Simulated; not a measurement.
## InRh: the effect of functional

Crystal: InRh.

```
CELL_PARAMETERS angstrom
3.21717 0.00000 0.00000
0.00000 3.21717 0.00000
0.00000 0.00000 3.21717
ATOMIC_POSITIONS crystal
In 0.50000 0.50000 0.50000
Rh 0.00000 0.00000 0.00000
```

The cell isn't the ideal one: volume scaled by 1.02.

Alike in all runs:

| Item | Value |
| --- | --- |
| Program | unnamed code |
| Task | single point |
| Potentials or basis | built-in PAW |
| k mesh | 8 × 8 × 8 |
| Occupations | fermi-dirac, width 0.05 eV |
| Spin | no spin polarisation |

```tsv
functional	cutoff	pressure (GPa)
LDA	420 eV (not typed: the program's choice for these potentials)	-8.8
PBEsol	420 eV (not typed: the program's choice for these potentials)	?
r2SCAN	500 eV (not typed: the program's choice for these potentials)	-2.1
```

Problem. What does the run with functional PBEsol give?

Solution. Pressure -4.3 GPa.

Caveats: the PAW data sets come from PBE, with cores solved anew for the run's functional, which leaves a small shift of forces and pressure.

Runs at the PBE level aren't shown here.

Wall times with 2 atoms in the input: LDA single point, 3.6 s; PBEsol single point, 5.5 s; r2SCAN single point, 7 s. They ran on 2 threads of Intel Xeon at 2.5 GHz (Skylake/Cascade Lake). This isn't a like-for-like benchmark. The hosts were shared, and the program was a development build.
